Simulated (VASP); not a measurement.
# CsH (Pm-3m) in VASP: notebook

One crystal, CsH, is run at these levels: PBE; tasks: single point.

Everything below comes from runs of VASP 6.6.1. Logs are shortened: lines on timing, memory, paths and dates and some standing lists are left out, and cuts for length are marked.

**1. The structure**

Symmetry: Pm-3m, No. 221, cubic system. Conventional cell: a = 3.818 Å, b = 3.818 Å, c = 3.818 Å, α = 90.00°, β = 90.00°, γ = 90.00°. Cs (site symmetry m-3m) has 8 H at 3.31 Å as nearest neighbours. H (site symmetry m-3m) has 8 Cs at 3.31 Å as nearest neighbours.

The cell comes from a database or a generator and needn't be the stable form of this composition.

**2. Single point, PBE**

INCAR reads:

```
PREC = Accurate
ENCUT = 250
EDIFF = 1E-6
ISMEAR = -1
SIGMA = 0.1
LREAL = False
LASPH = True
NELM = 100
ALGO = Normal
ISIF = 2
LWAVE = False
LCHARG = False
GGA = PE
ADDGRID = False
```

KPOINTS reads:

```
regular mesh
0
Gamma
  3 3 3
```

POSCAR reads:

```
CsH
1.0
    3.8184085400      0.0000000000      0.0000000000
    0.0000000000      3.8184085400      0.0000000000
    0.0000000000      0.0000000000      3.8184085400
Cs H
1 1
Direct
    0.0000000000      0.0000000000      0.0000000000
    0.5000000000      0.5000000000      0.5000000000
```

Potentials or basis: VASP PAW PBE potentials, release 64 (Cs_sv, H).

Run with:

```sh
$ cat potpaw_PBE.64/Cs_sv/POTCAR potpaw_PBE.64/H/POTCAR > POTCAR
$ mpirun -np 1 vasp_std > vasp.out
```

OUTCAR:

```text
PREC = Accurate
   ENCUT = 250
   EDIFF = 1E-6
   ISMEAR = -1
   LREAL = False
   LASPH = True
   NELM = 100
   ISIF = 2
   GGA = PE

 Found      4 irreducible k-points:

 Following reciprocal coordinates:
            Coordinates               Weight
  0.000000  0.000000  0.000000      1.000000
  0.333333  0.000000  0.000000      6.000000
  0.333333  0.333333  0.000000     12.000000
  0.333333  0.333333  0.333333      8.000000
   k-points           NKPTS =      4   k-points in BZ     NKDIM =      4   number of bands    NBANDS=      9
   number of dos      NEDOS =    301   number of ions     NIONS =      2
   total plane-waves  NPLWV =   8000
   dimension x,y,z NGX =    20 NGY =   20 NGZ =   20
   dimension x,y,z NGXF=    40 NGYF=   40 NGZF=   40
   ions per type =               1   1
   NGX,Y,Z   is equivalent  to a cutoff of   8.71,  8.71,  8.71 a.u.
   NGXF,Y,Z  is equivalent  to a cutoff of  17.42, 17.42, 17.42 a.u.
 SYSTEM =  unknown system
   PREC   = accura    normal or accurate (medium, high low for compatibility)
   ISTART =      0    job   : 0-new  1-cont  2-samecut
   ICHARG =      2    charge: 1-file 2-atom 10-const
   ISPIN  =      1    spin polarized calculation?
   LNONCOLLINEAR =      F non collinear calculations
   LSORBIT =      F    spin-orbit coupling
   LASPH  =      T    aspherical Exc in radial PAW
   ENCUT  =  250.0 eV  18.37 Ry    4.29 a.u.   4.92  4.92  4.92*2*pi/ulx,y,z
   NELM   =    100;   NELMIN=  2; NELMDL= -5     # of ELM steps
   EDIFF  = 0.1E-05   stopping-criterion for ELM
   LREAL  =      F    real-space projection
   EDIFFG = 0.1E-04   stopping-criterion for IOM
   NSW    =      0    number of steps for IOM
   IBRION =     -1    ionic relax: 0-MD 1-quasi-New 2-CG
   NFREE  =      0    steps in history (QN), initial steepest desc. (CG)
   ISIF   =      2    stress and relaxation
   ISYM   =      2    0-nonsym 1-usesym 2-fastsym
   POTIM  = 0.5000    time-step for ionic-motion
   TEBEG  =    0.0;   TEEND  =   0.0 temperature during run
   PSTRESS=    0.0 pullay stress
   NELECT =      10.0000    total number of electrons
   NUPDOWN=      -1.0000    fix difference up-down
   EMIN   =  10.00;   EMAX   =-10.00  energy-range for DOS
   EFERMI =   0.00;   METHOD = LEGACY
   ISMEAR =    -1;   SIGMA  =   0.10  broadening in eV -4-tet -1-fermi 0-gaus
   EFERMI_NEDOS =   21; number of points for ismear=-14 and -15
   IALGO  =     38    algorithm
   IMIX   =      4    mixing-type and parameters
     AMIX     =   0.40;   BMIX     =  1.00
     AMIX_MAG =   1.60;   BMIX_MAG =  1.00
  volume/ion in A,a.u.               =      27.84       187.85
  Fermi-wavevector in a.u.,A,eV,Ry     =   0.923689  1.745519 11.608509  0.853201
  Thomas-Fermi vector in A             =   2.049353
   LORBIT       =      0    0 simple, 1 ext, 2 COOP (PROOUT), +10 PAW based schemes
   GGA     = PE    functional components
   LHFCALC =     F    Hartree Fock is set to
   AEXX    =    0.0000 exact exchange contribution
   IVDW    =     0    specifies the selected vdW correction
   LEPSILON=     F    determine dielectric tensor
   LRPA    =     F    only Hartree local field effects (RPA)
 non-spin polarized calculation
  energy-cutoff  :      250.00
  volume of cell :       55.67
 maximum number of plane-waves:       506
 NGX is ok and might be reduce to    20
   NGX =  9   NGY =  9   NGZ =  9

 number of electron      10.0000026 magnetization

 Free energy of the ion-electron system (eV)
  ---------------------------------------------------
  ext. energy  EPLUGINS =         0.00000000
  ---------------------------------------------------
  free energy    TOTEN  =        -4.43489195 eV

  energy without entropy =       -4.43489195  energy(sigma->0) =       -4.43489195

 E-fermi :   2.0703     XC(G=0):  -7.9447

 val. band max:        0.0758389142   @ k =   0.3333   0.3333   0.3333
 cond. band min:       4.0368365213   @ k =   0.3333   0.0000   0.0000
 fundamental gap:      3.9609976071
 Fermi energy:         2.0703260305

 k-point     1 :       0.0000    0.0000    0.0000
  band No.  band energies     occupation
      1     -21.1098      2.00000
      2      -7.1958      2.00000
      3      -7.1958      2.00000
      4      -7.1958      2.00000
      5      -1.2750      2.00000
      6       4.0611      0.00000
      7       4.0611      0.00000
      8       7.8793      0.00000
      9      10.1013      0.00000

 k-point     2 :       0.3333    0.0000    0.0000
  band No.  band energies     occupation
      1     -20.9946      2.00000
      2      -8.3791      2.00000
      3      -7.0812      2.00000
      4      -7.0812      2.00000
      5      -0.0736      2.00000
      6       4.0368      0.00000
      7       4.6079      0.00000
      8       7.2737      0.00000
      9       7.2737      0.00000

 k-point     3 :       0.3333    0.3333    0.0000
  band No.  band energies     occupation
      1     -20.8832      2.00000
      2      -8.2052      2.00000
      3      -8.1307      2.00000
      4      -6.9743      2.00000
      5      -0.1681      2.00000
      6       4.4203      0.00000
      7       6.6175      0.00000
      8       6.9212      0.00000
      9       7.6975      0.00000

 k-point     4 :       0.3333    0.3333    0.3333
  band No.  band energies     occupation
      1     -20.7751      2.00000
      2      -8.0441      2.00000
      3      -7.9735      2.00000
      4      -7.9735      2.00000
      5       0.0758      2.00000
      6       4.4411      0.00000
      7       4.4411      0.00000
      8       6.2010      0.00000
      9       8.5742      0.00000

------------------------ aborting loop because EDIFF is reached ----------------------------------------

  FORCE on cell =-STRESS in cart. coord.  units (eV):
  Direction    XX          YY          ZZ          XY          YZ          ZX
  --------------------------------------------------------------------------------------
  -------------------------------------------------------------------------------------
  Total       -0.0470269     -0.0470269     -0.0470269      0.0000000      0.0000000     -0.0000000
  in kB       -1.3533480     -1.3533480     -1.3533480      0.0000000      0.0000000     -0.0000000
  external PRESSURE =      -1.3533480 kB  Pullay stress =       0.0000000 kB

 VOLUME and BASIS-vectors are now :
 -----------------------------------------------------------------------------
  energy-cutoff  :      250.00
  volume of cell :       55.67
      direct lattice vectors                 reciprocal lattice vectors
     3.818408540  0.000000000  0.000000000     0.261889211  0.000000000  0.000000000
     0.000000000  3.818408540  0.000000000     0.000000000  0.261889211  0.000000000
     0.000000000  0.000000000  3.818408540     0.000000000  0.000000000  0.261889211

 POSITION                                       TOTAL-FORCE (eV/Angst)
 -----------------------------------------------------------------------------------
      0.00000      0.00000      0.00000         0.000000      0.000000      0.000000
      1.90920      1.90920      1.90920         0.000000      0.000000      0.000000
 -----------------------------------------------------------------------------------
    total drift:                               -0.000000      0.000000      0.000000

  FREE ENERGIE OF THE ION-ELECTRON SYSTEM (eV)
  ---------------------------------------------------
  free  energy   TOTEN  =        -4.4348919525 eV

  energy  without entropy=       -4.4348919452  energy(sigma->0) =       -4.43489195
```

Run time: 3.6 s. Hardware: 1 thread of Intel Xeon Platinum 8259CL at 2.50GHz (Skylake/Cascade Lake), shared host; peak memory 0.11 GiB.

The run converged, but some of its settings lie outside the range that counts as converged, so its numbers aren't taken as properties of the crystal.

What came out:

- Free energy: -4.4349 eV
- Band gap on the k mesh: 3.96 eV, indirect (least direct gap 4.11 eV)

Caveat: the k mesh is coarse (spacing up to 0.55 Å⁻¹), so the values aren't converged; the cutoff is under 1.25 times the usual one of these potentials, so pressure, stress and relaxed cells hold a basis-set (Pulay) error; spin-orbit coupling is left out, which moves the levels of the heavy elements; an odd mesh through Γ misses points on the zone boundary, where band edges often lie.

**3. Single point, PBE**

Edit INCAR of step 2 so:

```diff
@@ -1,3 +1,3 @@
 PREC = Accurate
-ENCUT = 250
+ENCUT = 700
 EDIFF = 1E-6
```

KPOINTS reads:

```
regular mesh
0
Gamma
  2 2 2
```

POSCAR is that of step 2.

Potentials or basis: VASP PAW PBE potentials, release 64 (Cs_sv, H).

Run with:

```sh
$ cat potpaw_PBE.64/Cs_sv/POTCAR potpaw_PBE.64/H/POTCAR > POTCAR
$ mpirun -np 1 vasp_std > vasp.out
```

Run time: 9 s. Hardware: 1 thread of Intel Xeon Platinum 8259CL at 2.50GHz (Skylake/Cascade Lake), shared host; peak memory 0.2 GiB.

These settings aren't checked as converged: the numbers below hold their error.

Results:

* Free energy: -4.2468 eV
* Pressure: 2.1 GPa
* Band gap on the k mesh: 2.57 eV, indirect (least direct gap 2.65 eV)

Caveat: the k mesh is coarse (spacing up to 0.82 Å⁻¹), so the values aren't converged; spin-orbit coupling is left out, which moves the levels of the heavy elements.

**4. The reference run**

An earlier run on the cell as given: functional PBE; potentials or basis VASP PAW PBE potentials, release 64 (Cs_sv, H); cutoff 520 eV; k mesh 7 × 7 × 7; occupations fermi-dirac, width 0.05 eV; no spin polarisation.

* Pressure: 0.4 GPa
* Band gap on the k mesh: 3.05 eV, indirect (least direct gap 3.17 eV)
